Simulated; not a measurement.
Compressing W$_{2}$N$_{3}$: a fit and a missing row

W$_{2}$N$_{3}$, Cm, a = 4.978 Å, b = 8.566 Å, c = 5.315 Å, β = 108.3°. The structure is a Materials Project entry; whether it is the stable form wasn't checked. The program: PBEsol, PAW, 420 eV, Γ-centred 8×8×8 mesh on 10 atoms, Gaussian smearing 0.10 eV; no spin polarisation. Shape and atoms are relaxed at each volume; pressure is positive in compression.

| V (Å³/atom) | P (GPa) |
| --- | --- |
| 10.112 | ? |
| 10.435 | 9.19 |
| 10.757 | 0.00 |
| 11.080 | -7.85 |
| 11.403 | -14.52 |

Problem. Take V0 = 10.757 Å³/atom, fit the third-order Birch–Murnaghan form to the other rows, and predict the missing pressure.

Solution. With the Eulerian strain f = ½[(V0/V)^(2/3) − 1] and y = P/[3f(1 + 2f)^(5/2)], the form is the line y = B0 + 1.5 B0 (B0′ − 4) f. Rows (f, y): 0.01023, 284.7; -0.00977, 281.4; -0.01907, 279.7. Means f = -0.006203, y = 281.93; Σ(Δf)² = 0.0004483, ΣΔfΔy = 0.07610; the slope is their ratio. y = 283.0 + 169.7 f GPa, so B0 = 283.0 GPa and B0′ = 4 + 2 × (169.7)/(3 × 283.0) = 4.40. At V = 10.112, f = 0.02104, y = 286.57 and P = 20.05 GPa. The run gave 19.94 GPa, so the fit is 0.11 GPa too high, a small miss on the scale of the series. The form still works here, 33 % of the fitted range beyond its end.

Spin–orbit coupling is left out, which can shift energies with elements as heavy as these.

Wall times with 10 atoms in the input, where recorded: PBEsol fixed-volume relaxation (4 runs), 3.5 to 3.8 min each on 2 threads of Arm Neoverse V2; PBEsol cell relaxation, 7.8 min on 2 threads of Arm Neoverse V1. Launch command: `dft run input.yaml --threads 2 --pin off --max-ram 5120MiB --backend cpu --events-out ev --progress --plain --runs-dir out`. This isn't a like-for-like benchmark. The hosts were shared, and the program was a development build.
